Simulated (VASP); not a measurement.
# MnSn2 (I4/mcm) in VASP: a series of runs, part 2 of 2

VASP 6.6.1.

### 3 Relaxation of cell and atoms, optB88-vdW, collinear spin, ferromagnetic start

INCAR reads:

```
AGGAC = 0.0
ALGO = Normal
EDIFF = 1E-6
EDIFFG = -0.02
ENCUT = 600
GGA = BO
IBRION = 2
ISIF = 3
ISMEAR = -1
ISPIN = 2
LASPH = True
LCHARG = False
LMAXMIX = 4
LORBIT = 11
LREAL = False
LUSE_VDW = True
LWAVE = False
MAGMOM = 0 0 0 0 4 4
NELM = 120
NSW = 40
PARAM1 = 0.1833333333
PARAM2 = 0.22
PREC = Accurate
SIGMA = 0.05
```

KPOINTS reads:

```
k-points
0
Gamma
  5 5 5
```

POSCAR reads:

```
MnSn2
1.0
   -3.3295000000      3.3295000000      2.7235000000
    3.3295000000     -3.3295000000      2.7235000000
    3.3295000000      3.3295000000     -2.7235000000
Sn Mn
4 2
Direct
    0.8377000000      0.6623000000      0.5000000000
    0.3377000000      0.8377000000      0.1754000000
    0.1623000000      0.3377000000      0.5000000000
    0.6623000000      0.1623000000      0.8246000000
    0.7500000000      0.7500000000      0.0000000000
    0.2500000000      0.2500000000      0.0000000000
```

Potentials or basis: VASP PAW PBE potentials, release 64 (Sn_d, Mn_pv).

Launch:

```
$ cat potpaw_PBE.64/Sn_d/POTCAR potpaw_PBE.64/Mn_pv/POTCAR > POTCAR
$ mpirun -np 1 vasp_std > vasp.out
```

Wall time 37 min (1 thread of Intel Xeon Platinum 8375C at 2.90GHz (Ice Lake), shared host); peak memory 1.1 GiB.

It converged, with:

| Quantity | Value |
| --- | --- |
| Free energy | -13.1898 eV |
| Relaxed volume | 19.79 Å³/atom |
| Relaxed cell | a = 5.409 Å, b = 5.409 Å, c = 5.409 Å, α = 104.52°, β = 104.52°, γ = 119.91° |
| Space group after relaxing (to 0.05 Å) | I4/mcm (No. 140) |
| Energy gained by relaxing | 2.6 meV/atom |
| Ionic steps | 5 |
| Pressure after relaxing | 0.0 GPa |
| Largest force after relaxing | 0.004 eV/Å |
| Band gap on the k mesh | none (metal or under the smearing width) |
| Net moment | 4.24 μB per cell |
| Site moments | Sn -0.10; Mn +2.34 μB |
| Valence electrons inside the program's atomic spheres | Sn 12.32; Mn 11.70 |

Forces in eV/Å, atoms in the order of the input:
```
Sn   0.003 -0.003  0.000
Sn  -0.003 -0.003  0.000
Sn  -0.003  0.003  0.000
Sn   0.003  0.003  0.000
Mn   0.000  0.000  0.000
Mn   0.000  0.000  0.000
```

The path:
| step | energy change (eV) | largest force (eV/Å) | pressure (GPa) | volume (Å³) |
| --- | --- | --- | --- | --- |
| 1 | 0.0000 | 0.1712 | -1.18 | 120.77 |
| 2 | -0.0123 | 0.0905 | 0.26 | 118.19 |
| 3 | -0.0124 | 0.0955 | 0.19 | 118.31 |
| 4 | -0.0142 | 0.0580 | 0.11 | 118.47 |
| 5 | -0.0154 | 0.0040 | 0.01 | 118.72 |

Final structure:
```cif
data_structure
_symmetry_space_group_name_H-M 'P 1'
_symmetry_Int_Tables_number 1
_cell_length_a 5.4086
_cell_length_b 5.4086
_cell_length_c 5.4086
_cell_angle_alpha 104.517
_cell_angle_beta 104.517
_cell_angle_gamma 119.912
_cell_volume 118.72
loop_
_atom_site_label
_atom_site_type_symbol
_atom_site_fract_x
_atom_site_fract_y
_atom_site_fract_z
_atom_site_occupancy
Sn1 Sn 0.83541 0.66459 0.50000 1
Sn2 Sn 0.33541 0.83541 0.17082 1
Sn3 Sn 0.16459 0.33541 0.50000 1
Sn4 Sn 0.66459 0.16459 0.82918 1
Mn1 Mn 0.75000 0.75000 0.00000 1
Mn2 Mn 0.25000 0.25000 0.00000 1
```

Levels at points of the mesh, in eV from the Fermi level:
Spin up:
```tsv
k point	band 41	band 42	band 43	band 44	band 45	band 46
(0.00, 0.00, 0.00)	-1.44	-1.04	-0.87	-0.87	0.09	0.09
```
Spin down:
```csv
k point,band 36,band 37,band 38,band 39,band 40,band 41,band 42,band 43
"(0.00, 0.00, 0.00)",-2.18,-1.71,-1.57,-0.91,-0.71,0.19,0.42,1.53
```

Caveat: the PAW data sets were made with another functional, which shifts forces and pressure a little.

### 4 Single point, PBE, collinear spin, ferromagnetic start

INCAR reads:

```
ALGO = Fast
EDIFF = 1E-7
ENCUT = 520
GGA = PE
ISIF = 2
ISMEAR = 0
ISPIN = 2
LASPH = T
LCHARG = F
LMAXMIX = 4
LORBIT = 11
LREAL = F
LWAVE = F
MAGMOM = 0 0 0 0 4 4
NBANDS = 54
NELM = 100
PREC = Accurate
SIGMA = 0.015
```

KPOINTS reads:

```
k-points
0
Gamma
  6 6 6
```

POSCAR is that of step 3.

Launch:

```
$ cat potpaw_PBE.64/Sn_d/POTCAR potpaw_PBE.64/Mn_pv/POTCAR > POTCAR
$ mpirun -np 1 vasp_std > vasp.out
```

Wall time 7 min (1 thread of Intel Xeon Platinum 8488C (Sapphire Rapids), shared host); peak memory 0.44 GiB.

The run converged. Its results:

```yaml
Free_energy: -33.2461 eV
Pressure: -0.9 GPa
Largest_force: 0.175 eV/Å
Band_gap_on_the_k_mesh: none (metal or under the smearing width)
Net_moment: 4.56 μB per cell
Site_moments: Sn -0.11; Mn +2.53 μB
Valence_electrons_inside_the_program's_atomic_spheres: Sn 12.28; Mn 11.63
```

Forces on the atoms (eV/Å):
```
Sn   0.124 -0.124  0.000
Sn  -0.124 -0.124  0.000
Sn  -0.124  0.124  0.000
Sn   0.124  0.124  0.000
Mn   0.000  0.000  0.000
Mn   0.000  0.000  0.000
```

Levels at points of the mesh, in eV from the Fermi level:
Spin up:
```
           k point  band 41  band 42  band 43  band 44  band 45  band 46
(0.00, 0.00, 0.00)    -1.57    -1.14    -0.99    -0.99    -0.01     0.02
(0.50, 0.00, 0.00)    -1.17    -1.17    -0.02    -0.02     1.68     1.68
(0.50, 0.50, 0.00)    -1.46    -1.07    -0.99     0.26     0.80     0.85
(0.50, 0.50, 0.50)    -1.06     0.17     0.32     1.48     2.41     2.48
```
Spin down:
```tsv
k point	band 36	band 37	band 38	band 39	band 40	band 41	band 42	band 43
(0.00, 0.00, 0.00)	-2.15	-1.81	-1.60	-0.81	-0.61	0.27	0.55	1.71
(0.50, 0.00, 0.00)	-0.80	-0.43	-0.43	0.45	0.45	1.00	1.00	1.38
(0.50, 0.50, 0.00)	-1.88	-1.52	-0.67	-0.02	0.13	0.49	1.56	1.71
(0.50, 0.50, 0.50)	-0.66	-0.30	-0.09	0.70	0.89	1.53	1.53	1.57
```

### 5 Relaxation of cell and atoms, PBE, collinear spin, ferromagnetic start

INCAR reads:

```
ALGO = Fast
EDIFF = 1E-7
EDIFFG = -0.01
ENCUT = 580
GGA = PE
IBRION = 2
ISIF = 3
ISMEAR = -1
ISPIN = 2
LASPH = True
LCHARG = False
LMAXMIX = 4
LORBIT = 11
LREAL = False
LWAVE = False
MAGMOM = 0 0 0 0 4 4
NELM = 150
NSW = 60
PREC = Accurate
SIGMA = 0.05
```

KPOINTS is that of step 4.

POSCAR is that of step 4.

Potentials or basis: VASP PAW PBE potentials, release 64 (Sn, Mn).

Launch:

```
$ cat potpaw_PBE.64/Sn/POTCAR potpaw_PBE.64/Mn/POTCAR > POTCAR
$ mpirun -np 1 vasp_std > vasp.out
```

It took 13 min on 1 thread of Intel Xeon Platinum 8488C (Sapphire Rapids), shared host; peak memory 0.52 GiB.

Results (log left out):

| Quantity | Value |
| --- | --- |
| Free energy | -33.2339 eV |
| Relaxed volume | 19.78 Å³/atom |
| Relaxed cell | a = 5.406 Å, b = 5.406 Å, c = 5.406 Å, α = 104.64°, β = 104.64°, γ = 119.64° |
| Space group after relaxing (to 0.05 Å) | I4/mcm (No. 140) |
| Energy gained by relaxing | 2.7 meV/atom |
| Ionic steps | 5 |
| Pressure after relaxing | 0.0 GPa |
| Largest force after relaxing | 0.005 eV/Å |
| Band gap on the k mesh | none (metal or under the smearing width) |
| Net moment | 4.33 μB per cell |
| Site moments | Sn -0.14; Mn +2.39 μB |
| Valence electrons inside the program's atomic spheres | Sn 3.19; Mn 5.71 |

Forces in eV/Å, atoms in the order of the input:
```
Sn   0.003 -0.003  0.000
Sn  -0.003 -0.003  0.000
Sn  -0.003  0.003  0.000
Sn   0.003  0.003  0.000
Mn   0.000  0.000  0.000
Mn   0.000  0.000  0.000
```

Stress tensor (GPa, compression positive):
```
 0.07  0.00  0.00
 0.00  0.07  0.00
 0.00  0.00 -0.02
```

Step by step:
| step | energy change (eV) | largest force (eV/Å) | pressure (GPa) | volume (Å³) |
| --- | --- | --- | --- | --- |
| 1 | 0.0000 | 0.1807 | -1.15 | 120.77 |
| 2 | -0.0127 | 0.0985 | 0.20 | 118.26 |
| 3 | -0.0127 | 0.0971 | 0.23 | 118.22 |
| 4 | -0.0149 | 0.0588 | 0.15 | 118.41 |
| 5 | -0.0162 | 0.0046 | 0.04 | 118.69 |

Final structure:
```xyz
6
Lattice="-3.3045 3.3045 2.7175 3.3045 -3.3045 2.7175 3.3045 3.3045 -2.7175" Properties=species:S:1:pos:R:3 pbc="T T T"
Sn    1.0889    2.2155    2.7175
Sn    2.2155   -1.0889    2.7175
Sn    2.2155    1.0889    0.0000
Sn    1.0889    4.3934    0.0000
Mn    0.0000    0.0000    4.0762
Mn    0.0000    0.0000    1.3587
```

Levels at points of the mesh, in eV from the Fermi level:
Spin up:
```csv
k point,band 13,band 14,band 15,band 16,band 17,band 18,band 19,band 20,band 21,band 22
"(0.00, 0.00, 0.00)",-1.72,-1.58,-1.55,-1.14,-0.99,-0.99,0.05,0.07,0.07,0.46
"(0.50, 0.00, 0.00)",-1.49,-1.49,-1.15,-1.15,0.00,0.00,1.74,1.74,3.02,3.02
"(0.50, 0.50, 0.00)",-1.89,-1.46,-1.41,-1.07,-0.99,0.35,0.88,0.91,2.61,3.52
"(0.50, 0.50, 0.50)",-1.43,-1.06,-1.06,0.13,0.36,1.59,2.39,2.54,2.54,2.73
```
Spin down:
| k point | band 11 | band 12 | band 13 | band 14 | band 15 | band 16 |
| --- | --- | --- | --- | --- | --- | --- |
| (0.00, 0.00, 0.00) | -1.82 | -1.72 | -0.89 | -0.65 | 0.17 | 0.44 |
| (0.50, 0.00, 0.00) | -0.56 | -0.56 | 0.39 | 0.39 | 0.92 | 0.92 |
| (0.50, 0.50, 0.00) | -1.65 | -0.78 | -0.01 | 0.03 | 0.38 | 1.45 |
| (0.50, 0.50, 0.50) | -0.42 | -0.11 | 0.58 | 0.81 | 1.43 | 1.43 |

### 6 The reference run

An earlier run on the cell as given: functional PBE; potentials or basis VASP PAW PBE potentials, release 64 (Sn_d, Mn_pv); cutoff 520 eV; k mesh 6 × 6 × 6; occupations fermi-dirac, width 0.05 eV; collinear spin, ferromagnetic start; starting moments [0.0, 0.0, 0.0, 0.0, 4.0, 4.0] μB.

* Pressure: -1.0 GPa
* Largest force: 0.172 eV/Å
* Band gap on the k mesh: none (metal or under the smearing width)
* Net moment: 4.51 μB per cell
* Site moments: Sn -0.11; Mn +2.51 μB
* Valence electrons inside the program's atomic spheres: Sn 12.28; Mn 11.63

### 7 The runs side by side

| task | level | potentials or basis | cell | k mesh | cutoff (eV) | smearing | gap on the mesh (eV) | pressure (GPa) | moment (μB) | relaxed volume (Å³/atom) | largest force (eV/Å) |
| --- | --- | --- | --- | --- | --- | --- | --- | --- | --- | --- | --- |
| single point | PBE | VASP PAW PBE potentials, release 64 (Sn_d, Mn_pv) | as given | 6 × 6 × 6 | 520 | gaussian 0.013 eV | none | -0.9 | 4.55 | - | 0.18 |
| relaxation of cell and atoms | optB88-vdW | VASP PAW PBE potentials, release 64 (Sn_d, Mn_pv) | relaxed | 5 × 5 × 5 | 600 | fermi-dirac 0.05 eV | none | 0.0 | 4.24 | 19.79 | - |
| single point | PBE | VASP PAW PBE potentials, release 64 (Sn_d, Mn_pv) | as given | 6 × 6 × 6 | 520 | gaussian 0.015 eV | none | -0.9 | 4.56 | - | 0.18 |
| relaxation of cell and atoms | PBE | VASP PAW PBE potentials, release 64 (Sn, Mn) | relaxed | 6 × 6 × 6 | 580 | fermi-dirac 0.05 eV | none | 0.0 | 4.33 | 19.78 | - |
| single point | PBE | VASP PAW PBE potentials, release 64 (Sn_d, Mn_pv) | as given | 6 × 6 × 6 | 520 | fermi-dirac 0.05 eV | none | -1.0 | 4.51 | - | 0.17 |

Alike in all rows: spin collinear, ferromagnetic start.

Caveats: the PAW data sets were made with another functional, which shifts forces and pressure a little (some runs).

Total energies depend on the potentials used, so only differences within one code and one set of settings carry meaning.
